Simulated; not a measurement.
C: a faulty run and its cure

The input below was meant for crystalline C, with r2SCAN, plane waves and PAW.

```yaml
crystal:
  lattice:
    - [0.6498547406, -1.1255921927, 0.0]
    - [0.6498547406, 1.1255921927, 0.0]
    - [0.0, 0.0, 3.7959283134]
  atoms:
    - { symbol: C, position: [0.08337946, 0.91662054, 0.7531376] }
    - { symbol: C, position: [0.58337946, 0.41662054, 0.2468624] }
    - { symbol: C, position: [0.91662054, 0.08337946, 0.2468624] }
    - { symbol: C, position: [0.41662054, 0.58337946, 0.7531376] }
basis:
  ecutwfc: 500
kpoints:
  mp_grid: { grid: [18, 18, 6] }
hamiltonian:
  xc: r2scan
scf:
  occupations: { method: gaussian, width: 0.1 }
  max_iter: 53
output:
  forces: true
  stress: true
  eigenvalues: true
```

Command:

```bash
dft run input.yaml --threads 1 --pin off --max-ram 2560MiB --backend cpu --events-out ev --progress --plain --runs-dir out
```

Output, shortened (HF is the Harris–Foulkes energy, dr2 the density residual in eV):

```text
Pseudopotential: C, paw, valence charge 4, recommended cutoff 500 eV (meta_gga)
Crystal: 4 atoms, lattice volume = 5.553 Å³
Basis set: ecut = 500 eV, 151 PW (Γ), exchange–correlation on 40×40×120 points (64 copies of the dense FFT grid, shifted against one another)
Bands: 12, of which v1, the nominal top of the filled ones, is band 8 counted from 1 (7 counted from 0)
Symmetry: 8 space group operations
Space group: Cmme (ITA 67), of the structure as read, at distance tolerance 1.8e-5 Å
k-points: 364 of 1944
PAW frozen core: C, regenerated for the run's functional (the file was generated under x = pbe(κ = 0.804, μ = 0.2195), c = pbe(β = 0.0667))
Initial density: superposition of atomic densities, corrected by the library's trained network
SCF iter   1: HF=-10765.057095 eV  Δρ=1.80e1  dr2=1.14e4  dr2_τ=4.95e2
SCF iter   2: HF=-968.538945 eV  Δρ=4.62e0  dr2=6.33e2  dr2_τ=8.56e2
SCF iter   3: HF=-799.030542 eV  Δρ=1.69e0  dr2=1.16e2  dr2_τ=1.50e1
SCF iter   4: HF=-746.667864 eV  Δρ=5.31e-1  dr2=1.20e1  dr2_τ=3.87e-1
   ...
SCF iter   8: HF=-741.811894 eV  Δρ=1.03e-3  dr2=9.97e-6  dr2_τ=1.17e-5
SCF iter   9: HF=-741.811901 eV  Δρ=4.30e-4  dr2=7.05e-6  dr2_τ=8.49e-7
SCF iter  10: F=-741.811898 eV  HF=-741.811898 eV  Δρ=3.66e-5  dr2=3.12e-8  dr2_τ=2.97e-8
SCF 1 converged in 10 iterations: F = -741.811898 eV  dr2 = 3.12e-8
SCF converged after 10 iterations
Free energy (F): -741.811898 eV
E sigma→0 (E₀):  -741.810730 eV
Entropy (-TS):   -0.002335 eV (-0.584 meV/atom)
Fermi energy:    51.857356 eV
--- Forces (eV/Å), atoms counted from 1 ---
  atom   1  C     -0.00000000    -0.59822946    -0.75491110
  atom   2  C     -0.00000000    -0.59822946     0.75491110
  atom   3  C      0.00000000     0.59822946     0.75491110
  atom   4  C      0.00000000     0.59822946    -0.75491110
--- Stress (GPa, compression-positive) ---
    15633.894479       0.000000      -0.000000
        0.000000   15688.166055      -0.000000
       -0.000000      -0.000000     914.826180
  P = ⅓ Tr σ = 10745.6289 GPa (107456.289 kbar)
```

**Question.** What is the cause?
A. A Hubbard U on a shell that the atom lacks
B. An SCF threshold too tight for the iterations allowed
C. Starting moments without spin polarisation
D. A Hubbard U on a species that isn't in the cell
E. Lattice vectors converted from bohr twice

**Answer.** E. Every length is 0.529 of its true value, so the cell is crushed to 15 % of its volume. The cure is the vectors in angstrom.

Fix (which also takes the iteration limit of the reference run):

```diff
 crystal:
   lattice:
-    - [0.6498547406, -1.1255921927, 0.0]
-    - [0.6498547406, 1.1255921927, 0.0]
-    - [0.0, 0.0, 3.7959283134]
+    - [1.22804797, -2.12706182, 0.0]
+    - [1.22804797, 2.12706182, 0.0]
+    - [0.0, 0.0, 7.17326776]
 scf:
-  max_iter: 53
```

With the mended input the run converges and gives a largest force of 0.023 eV/Å, a gap on the mesh of 0.03 eV. The faulty run's energy lay 66.21 eV per atom higher.

Time of the mended run: 11 s on 1 thread of Intel(R) Xeon(R) 6975P-C (Granite Rapids) (shared host), peak memory 0.55 GiB.

This form isn't the element's structure at ambient conditions.